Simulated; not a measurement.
# K2PdBr6 in 4 trial structures

K2PdBr6 was placed in 4 structures, taken from a database of computed structures, borrowed from other compounds or built from prototypes, and relaxed with PBEsol and then r2SCAN+rVV10, symmetry kept. Energies are static, from a final single point; gaps are the least over its mesh and special points. Computed values for non-magnetic cells; some structures come from databases, others from prototypes and may be hypothetical.

```
                        start  ends in  volume (Å³/atom)  energy, r2SCAN+rVV10 (meV/atom)  gap, r2SCAN+rVV10 (eV)  shaken (PBEsol)
        K2ReF6 type (No. 164)    P-3m1             30.47                               52                    0.74       not tested
database cell Fm-3m (9 atoms)    Fm-3m             29.32                                0                    0.49       not tested
        K2TiF6 type (No. 164)    P-3m1             30.40                               52                    0.73       not tested
       Li2ZrF6 type (No. 162)    P-31m             33.20                              173                    1.03       not tested
```
Energies count from the lowest cell; the last column tells what a randomly displaced small cell does when relaxed without symmetry, which tests only the distortions that fit it.

Of the symmetric cells the lowest is the one started from database cell Fm-3m (9 atoms), which ends in Fm-3m (No. 225), 52 meV an atom below the next (K2TiF6 type (No. 164)). Other structures, not tried here, could lie lower.

The start from K2ReF6 type (No. 164) relaxes into the same structure as K2TiF6 type (No. 164).

The cells in order of energy (the first three):
- database cell Fm-3m (9 atoms): Fm-3m, 29.32 Å³ an atom. K is surrounded by 12 Br at 3.60 Å; Pd is surrounded by 6 Br at 2.48 Å; Br is surrounded by 1 Pd at 2.48 Å and 4 K at 3.60 Å.
- K2TiF6 type (No. 164): P-3m1, 30.40 Å³ an atom. K has 9 Br at 3.41–3.56 Å; Pd has 6 Br at 2.48 Å; Br has 1 Pd at 2.48 Å and 3 K at 3.41–3.56 Å.
- Li2ZrF6 type (No. 162): P-31m, 33.20 Å³ an atom. K is surrounded by 6 Br at 3.23 Å; Pd is surrounded by 6 Br at 2.48 Å; Br is surrounded by 1 Pd at 2.48 Å and 2 K at 3.23 Å.

The lowest symmetric cell:
```
K Pd Br
1.0
     0.00000    5.09088    5.09088
     5.09088    0.00000    5.09088
     5.09088    5.09088    0.00000
K Pd Br
2 1 6
Direct
  0.25000 0.25000 0.25000
  0.75000 0.75000 0.75000
  0.00000 0.00000 0.00000
  0.75675 0.24325 0.24325
  0.24325 0.75675 0.75675
  0.24325 0.75675 0.24325
  0.75675 0.24325 0.75675
  0.24325 0.24325 0.75675
  0.75675 0.75675 0.24325
```

Spin-orbit coupling is left out.

Wall-clock times with 9 atoms in the input: r2SCAN+rVV10 single point (4 runs), 23 to 41 s each; PBEsol relaxation (4 runs), 16 s to 2.1 min each; r2SCAN+rVV10 relaxation (4 runs), 50 s to 3.7 min each. They ran on 4 threads of AMD EPYC (Zen 3) or Arm Neoverse V1. Launch command: `dft run input.yaml --threads 4 --pin off --max-ram 4608MiB --backend cpu --events-out ev --progress --plain --runs-dir out`. Each time covers all that its run computed. The hosts were shared, and the program was a development build.
